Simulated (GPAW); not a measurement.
# CuNi (R-3m) in GPAW: settings compared

The runs below take CuNi through single point, with PBEsol, RPBE.

Everything below comes from runs of GPAW 26.7.0. Logs are shortened: lines on timing, memory, paths and dates and some standing lists are left out, and cuts for length are marked. The log counts tension as positive stress, the text compression.

**1. The structure**

It takes space group R-3m (No. 166, trigonal). The conventional cell has a = 2.478 Å, b = 2.478 Å, c = 12.215 Å, α = 90.00°, β = 90.00°, γ = 120.00°. Around Cu (site symmetry -3m) lie 6 Cu at 2.48 Å and 6 Ni at 2.49 Å. Ni (site symmetry -3m) is surrounded by 6 Ni at 2.48 Å and 6 Cu at 2.49 Å.

The cell comes from a database or a generator and needn't be the stable form of this composition.

**2. Single point, PBEsol, collinear spin, ferromagnetic start**

run.py

```python
from ase.dft.bandgap import bandgap
from ase.io import read, write
from ase.units import GPa
from gpaw import GPAW, PW, setup_paths

setup_paths.insert(0, '.')

atoms = read('CuNi.xyz')
atoms.set_initial_magnetic_moments([0.6, 1.0])

calc = GPAW(mode=PW(600),
            xc='PBEsol',
            kpts={'size': (12, 12, 12), 'gamma': True},
            occupations={'name': 'methfessel-paxton', 'order': 0, 'width': 0.05},
            nbands=26,
            convergence={'density': 1e-05, 'energy': 1e-05},
            maxiter=150,
            txt='gpaw.txt')
atoms.calc = calc
energy = atoms.get_potential_energy()
forces = atoms.get_forces()
stress = atoms.get_stress()
calc.write('gs.gpw')
write('result.traj', atoms)
print(f'Energy: {energy:.6f} eV')
print('Forces (eV/A):')
print(forces.round(4))
print('Stress (GPa):', (stress / GPa).round(3))
print('Moments:', calc.get_magnetic_moments().round(3))
print('Fermi level:', round(calc.get_fermi_level(), 4), 'eV')
print(f'Gap: {bandgap(calc)[0]:.4f} eV, direct: {bandgap(calc, direct=True)[0]:.4f} eV')
```

CuNi.xyz

```xyz
2
Lattice="1.2389857026 0.7153287289 4.0715166638 -1.2389857026 0.7153287289 4.0715166638 0.0000000000 -1.4306574578 4.0715166638" Properties=species:S:1:pos:R:3 pbc="T T T"
Cu     0.0000000000      0.0000000000      0.0000000000
Ni     0.0000000000      0.0000000000      6.1072749957
```

Potentials or basis: PAW data sets generated in the run's folder for this functional, pw.

Started as:

```
$ gpaw-setup -f PBEsol Cu Ni
$ OMP_NUM_THREADS=1 python run.py
```

gpaw.txt:

```text
__  _  _
 | _ |_)|_||  |
 |__||  | ||/\| - 26.7.0

Input parameters:
  mode=PW(ecut=600.0),
  convergence={'density': 1e-05, 'energy': 1e-05},
  kpts=MonkhorstPack(size=(12, 12, 12), gamma=True),
  maxiter=150,
  nbands=26,
  occupations=Occupations(name='methfessel-paxton', order=0, width=0.05),
  xc=XC(name='PBEsol')

Diagonalizing LCAO Hamiltonian
Converting LCAO to pw mode

       Ni

       Cu

Atoms  # Å, Bohr magnetons
|   | symbol |        x |        y |        z |    initial magnetic moments |
|---|--------|----------|----------|----------|-----------------------------|
| 0 |     Cu | 0.000000 | 0.000000 | 0.000000 | ( 0.0000,  0.0000,  0.6000) |
| 1 |     Ni | 0.000000 | 0.000000 | 6.107275 | ( 0.0000,  0.0000,  1.0000) |

Unit cell  # Å
| periodic |         x |         y |        z |  lengths |    angles |
|----------|-----------|-----------|----------|----------|-----------|
|      yes |  1.238986 |  0.715329 | 4.071517 | 4.315557 | 33.368540 |
|      yes | -1.238986 |  0.715329 | 4.071517 | 4.315557 | 33.368540 |
|      yes |  0.000000 | -1.430657 | 4.071517 | 4.315557 | 33.368540 |

Number of symmetries: 12
Symmetry operations  # r_c * U_cc + t_c -> r_c
|    | kind |            matrix            |
|----|------|------------------------------|
|  0 |  E   |  1, 0, 0,  0, 1, 0,  0, 0, 1 |
|  1 |  σ   |  1, 0, 0,  0, 0, 1,  0, 1, 0 |
|  2 |  σ   |  0, 1, 0,  1, 0, 0,  0, 0, 1 |
|  3 |  C3  |  0, 1, 0,  0, 0, 1,  1, 0, 0 |
|  4 |  C3  |  0, 0, 1,  1, 0, 0,  0, 1, 0 |
|  5 |  σ   |  0, 0, 1,  0, 1, 0,  1, 0, 0 |
|  6 |  C2  |  0, 0,-1,  0,-1, 0, -1, 0, 0 |
|  7 |  S6  |  0, 0,-1, -1, 0, 0,  0,-1, 0 |
|  8 |  S6  |  0,-1, 0,  0, 0,-1, -1, 0, 0 |
|  9 |  C2  |  0,-1, 0, -1, 0, 0,  0, 0,-1 |
| 10 |  C2  | -1, 0, 0,  0, 0,-1,  0,-1, 0 |
| 11 |  i   | -1, 0, 0,  0,-1, 0,  0, 0,-1 |

BZ-sampling:
  Number of BZ points: 1728
  Number of IBZ points: 189

  Monkhorst-Pack size: [12, 12, 12]
  Monkhorst-Pack shift: [0.041666666666666664, 0.041666666666666664, 0.041666666666666664]

K-points  # in reciprocal-cell coordinates
|     |                                coordinates |     weight |
|-----|--------------------------------------------|------------|
|   0 | ( -0.00000000,  -0.00000000,  -0.00000000) | 0.00057870 |
|   1 | (  0.08333333,  -0.00000000,  -0.08333333) | 0.00347222 |
|   2 | (  0.08333333,  -0.00000000,  -0.00000000) | 0.00347222 |
|   3 | (  0.08333333,   0.08333333,  -0.08333333) | 0.00347222 |
|   4 | (  0.08333333,   0.08333333,  -0.00000000) | 0.00347222 |
|   5 | (  0.08333333,   0.08333333,   0.08333333) | 0.00115741 |
|   6 | (  0.16666667,  -0.08333333,  -0.08333333) | 0.00347222 |
|   7 | (  0.16666667,  -0.00000000,  -0.16666667) | 0.00347222 |
|   8 | (  0.16666667,  -0.00000000,  -0.08333333) | 0.00694444 |
|   9 | (  0.16666667,  -0.00000000,  -0.00000000) | 0.00347222 |
| ... |                                            |            |
| 188 | (  0.50000000,   0.50000000,   0.50000000) | 0.00057870 |

Plane wave coefficients: 737
Cutoff: 600.0 eV

Spin-components: 2 (collinear spins)
Bands:           26
Projectors:      12
Spin-degeneracy: 1
Datatype:        complex128

Parallelization:
  kpt:    1
  domain: 1
  band:   1

Density:
  Valence electrons: 27.0
  Components: 2
  Grid points: [25 25 25]
  Charge: 0.0  # |e|

Potential:
  Grid points: [25 25 25]

species:
  Cu:
    name:    Copper
    Z:       29.0
    valence: 11
    core:    18
    charge:  0.0  # [|e|]
    compensation charges:
      type: gauss
      rc: 0.33  # [Å]
      lmax: 2
    cutoffs:
      filter: 2.06  # [Å]
      core: 2.43  # [Å]
    projectors
    | kind |    occ | energy [eV] | rcut [Å] |
    |------|--------|-------------|----------|
    |   4s |  1.000 |      -4.607 |    1.164 |
    |   4p |  0.000 |      -0.637 |    1.164 |
    |   3d | 10.000 |      -5.060 |    1.058 |
    |    s |        |      22.604 |    1.164 |
    |    p |        |      26.574 |    1.164 |
    |    d |        |      22.151 |    1.058 |

    Using partial waves for Cu as LCAO basis

  Ni:
    name:    Nickel
    Z:       28.0
    valence: 16
    core:    12
    charge:  0.0  # [|e|]
    compensation charges:
      type: gauss
      rc: 0.36  # [Å]
      lmax: 2
    cutoffs:
      filter: 2.14  # [Å]
      core: 1.98  # [Å]
    projectors
    | kind |    occ | energy [eV] | rcut [Å] |
    |------|--------|-------------|----------|
    |   4s |  2.000 |      -5.661 |    1.164 |
    |   3p |  6.000 |     -71.261 |    1.207 |
    |   4p |  0.000 |      -1.193 |    1.207 |
    |   3d |  8.000 |      -8.901 |    1.138 |
    |    s |        |      21.550 |    1.164 |
    |    d |        |      18.310 |    1.138 |

    Using partial waves for Ni as LCAO basis

Reference energy: -86317.069320  # eV

eigensolver:
  PPCG
  Converge bands: occupied
  niter=2

density mixing:
  MSR1-Mixer
  Pratt-step length: 0.05
  Maximum mixing coefficient: 0.75
  Old densities: 10
  SVD Regularization: 0.005
  Good broyden scale: 1.0
  Trust region scale: 1.0
  Backstep threshold: 4.0
  History deletion threshold: 6.0
  Fourier metric: weight=20.0, sigma=0.015

occupation numbers:
  Methfessel-Paxton:
    width: 0.0500  # eV
    order: 0

poisson solver:
  ecut: 4800.0  # eV

xc functional:
  name: PBEsol with 2 nearest neighbor stencil

convergence criteria:
- Maximum integral of absolute [dens]ity change: 1e-05 electrons / valence electron
- Maximum [total energy] change in last 3 cyles: 1e-05 eV / valence electron
- Maximum integral of absolute [eigenst]ate change: 4e-08 eV^2 / valence electron
maximum number of iterations: 150

SCF iterations
|iter     | |      energy | eigst |  dens |  magmom |
|---------|-|-------------|-------|-------|---------|
|iter:   1| |  -17.564783 | -0.02 |       |  +1.5945|
|iter:   2| |  -12.574308 | -1.96 | -0.67 |  +1.5260|
|iter:   3| |  -12.095382 | -2.68 | -1.00 |  +1.4198|
|iter:   4| |  -12.048964 | -3.44 | -1.26 |  +1.3207|
|iter:   5| |  -12.073307 | -3.54 | -1.34 |  +1.1097|
|iter:   6| |  -12.121604 | -2.99 | -1.44 |  +0.6496|
|iter:   7| |  -12.141990 | -3.45 | -1.88 |  +0.3288|
|iter:   8| |  -12.144805 | -3.56 | -2.05 |  -0.0403|
|iter:   9| |  -12.149365 | -3.43 | -1.80 |  +0.1654|
|iter:  10| |  -12.151290 | -4.83 | -2.43 |  +0.0279|
|iter:  11| |  -12.151695 | -5.12 | -2.52 |  +0.0590|
|iter:  12| |  -12.151905 | -5.72 | -2.94 |  +0.0558|
|iter:  13| |  -12.152075 | -5.62 | -3.18 |  +0.0253|
|iter:  14| |  -12.152059c| -6.04 | -3.09 |  +0.0238|
|iter:  15| |  -12.152057c| -6.20 | -3.48 |  +0.0043|
|iter:  16| |  -12.152065c| -7.37 | -3.65 |  +0.0031|
|iter:  17| |  -12.152062c| -7.55c| -4.20 |  -0.0012|
|iter:  18| |  -12.152065c| -8.24c| -4.53 |  +0.0004|
|iter:  19| |  -12.152064c| -8.35c| -4.92 |  +0.0000|
|iter:  20| |  -12.152064c| -8.77c| -5.36c|  +0.0000|

Converged in 20 steps
Energy contributions relative to reference atoms: (reference = -86317.069320)

Energy contributions:
  Kinetic:          -7.330010
  Coulomb:           6.857996
  Zero:              0.144831
  External:          0.000000
  Xc:              -11.823932
  Entropy:          -0.001897
  Spinorbit:         0.000000
  ----------------------------
  Free energy:     -12.153012
  Extrapolated:    -12.152064

dipole moment: (-0.000000, 0.000000, -26.775994)  # |e|*Ang

Total magnetic moment: (0.000000, 0.000000, 0.000021)

Local magnetic moments
|        x |        y |         z |
|----------|----------|-----------|
| 0.000000 | 0.000000 | -0.000004 |  # Cu   0
| 0.000000 | 0.000000 |  0.000030 |  # Ni   1

Fermi level: 8.500
Eigenvalues  # (at kpt = [-0.000, -0.000, -0.000])
| band index |      eig [eV] | occ [0-1] |      eig [eV] | occ [0-1] |
|------------|---------------|-----------|---------------|-----------|
|          0 |       -54.647 |     1.000 |       -54.647 |     1.000 |
|        ... |               |           |               |           |
|          7 |         6.131 |     1.000 |         6.131 |     1.000 |
|          8 |         6.131 |     1.000 |         6.131 |     1.000 |
|          9 |         6.135 |     1.000 |         6.135 |     1.000 |
|         10 |         7.133 |     1.000 |         7.133 |     1.000 |
|         11 |         7.133 |     1.000 |         7.133 |     1.000 |
|         12 |         7.735 |     1.000 |         7.735 |     1.000 |
[... 8 lines left out ...]
|         21 |        35.517 |     0.000 |        35.517 |     0.000 |
|         22 |        35.638 |     0.000 |        35.638 |     0.000 |
|        ... |               |           |               |           |
|         25 |        38.102 |     0.000 |        38.102 |     0.000 |

No gap
No difference between direct/indirect transitions

Forces  # eV/Ang
|        x |       y |        z |
|----------|---------|----------|
|  0.00000 | 0.00000 |  0.00000 |  # Cu   0
| -0.00000 | 0.00000 | -0.00000 |  # Ni   1

Stress tensor  # eV/Ang^3
|         x |         y |         z |
|-----------|-----------|-----------|
| -0.004889 | -0.000000 |  0.000000 |
| -0.000000 | -0.004889 |  0.000000 |
|  0.000000 |  0.000000 | -0.010788 |

# Writing to gs.gpw (mode='')
```

It took 13 min on 1 thread of Arm Neoverse N1, shared host; peak memory 0.31 GiB.

What came out:

```yaml
Free_energy: -12.1530 eV
Pressure: 1.1 GPa
Band_gap_on_the_k_mesh: none (metal or under the smearing width)
Net_moment: 0.00 μB per cell
```

Caveat: with these Cu and Au data sets, volumes or pressures lay over 1.5 % or 2 GPa off other programs in two to four cells of ten; the stock nickel data set gives pressures a few GPa off other programs; the program warned that so skewed a cell can give wrong results.

**3. Single point, RPBE, collinear spin, ferromagnetic start**

Changes to run.py since step 2:

```diff
@@ -2,6 +2,5 @@
 from ase.io import read, write
-from ase.units import GPa
-from gpaw import GPAW, PW, setup_paths
-
-setup_paths.insert(0, '.')
+from ase.units import Bohr, GPa
+from gpaw import GPAW, PW
+from gpaw.elf import elf_from_dft_calculation
 
@@ -11,5 +10,5 @@
 calc = GPAW(mode=PW(600),
-            xc='PBEsol',
+            xc='RPBE',
             kpts={'size': (12, 12, 12), 'gamma': True},
-            occupations={'name': 'methfessel-paxton', 'order': 0, 'width': 0.05},
+            occupations={'name': 'methfessel-paxton', 'order': 0, 'width': 0.1},
             nbands=26,
@@ -31 +30,7 @@
 print(f'Gap: {bandgap(calc)[0]:.4f} eV, direct: {bandgap(calc, direct=True)[0]:.4f} eV')
+
+# fields on the real-space grid
+write('density.cube', atoms, data=calc.get_pseudo_density() * Bohr**3)
+write('potential.cube', atoms, data=calc.get_electrostatic_potential())
+write('spin.cube', atoms, data=(calc.get_pseudo_density(spin=0) - calc.get_pseudo_density(spin=1)) * Bohr**3)
+write('elf.cube', atoms, data=elf_from_dft_calculation(calc).data)
```

CuNi.xyz is that of step 2.

Potentials or basis: the program's PAW data sets (release 1.2.1) made for this functional, pw.

Started as:

```
$ OMP_NUM_THREADS=1 python run.py
```

It took 12 min on 1 thread of Arm Neoverse N1, shared host; peak memory 0.31 GiB.

The run converged. Its results:

```
Free energy            : -9.8558 eV
Pressure               : 16.3 GPa
Band gap on the k mesh : none (metal or under the smearing width)
Net moment             : 0.00 μB per cell
```

Stress tensor (GPa, compression positive):
```
16.05  0.00  0.00
 0.00 16.05  0.00
 0.00  0.00 16.90
```

Levels at points of the mesh, in eV from the Fermi level:
Spin up:
| k point | band 12 | band 13 | band 14 | band 15 | band 16 | band 17 |
| --- | --- | --- | --- | --- | --- | --- |
| (0.00, 0.00, 0.00) | -1.37 | -0.74 | -0.27 | -0.27 | 5.34 | 22.28 |
| (0.50, 0.00, 0.00) | -0.90 | 0.09 | 1.61 | 2.41 | 7.82 | 8.45 |
| (0.50, 0.50, 0.00) | -0.36 | -0.13 | 0.10 | 2.07 | 5.42 | 8.90 |
| (0.50, 0.50, 0.50) | -1.69 | -1.69 | -0.51 | -0.51 | 13.72 | 14.16 |
Spin down:
| k point | band 12 | band 13 | band 14 | band 15 | band 16 | band 17 |
| --- | --- | --- | --- | --- | --- | --- |
| (0.00, 0.00, 0.00) | -1.37 | -0.74 | -0.27 | -0.27 | 5.34 | 22.28 |
| (0.50, 0.00, 0.00) | -0.90 | 0.09 | 1.61 | 2.41 | 7.82 | 8.45 |
| (0.50, 0.50, 0.00) | -0.36 | -0.13 | 0.10 | 2.07 | 5.42 | 8.90 |
| (0.50, 0.50, 0.50) | -1.69 | -1.69 | -0.51 | -0.51 | 13.72 | 14.16 |

Caveat: with these Cu and Au data sets, volumes or pressures lay over 1.5 % or 2 GPa off other programs in two to four cells of ten; the stock nickel data set gives pressures a few GPa off other programs; so large a pressure means that the cell lies far from this level's equilibrium, or that cutoff or potentials fall short; the program warned that so skewed a cell can give wrong results.
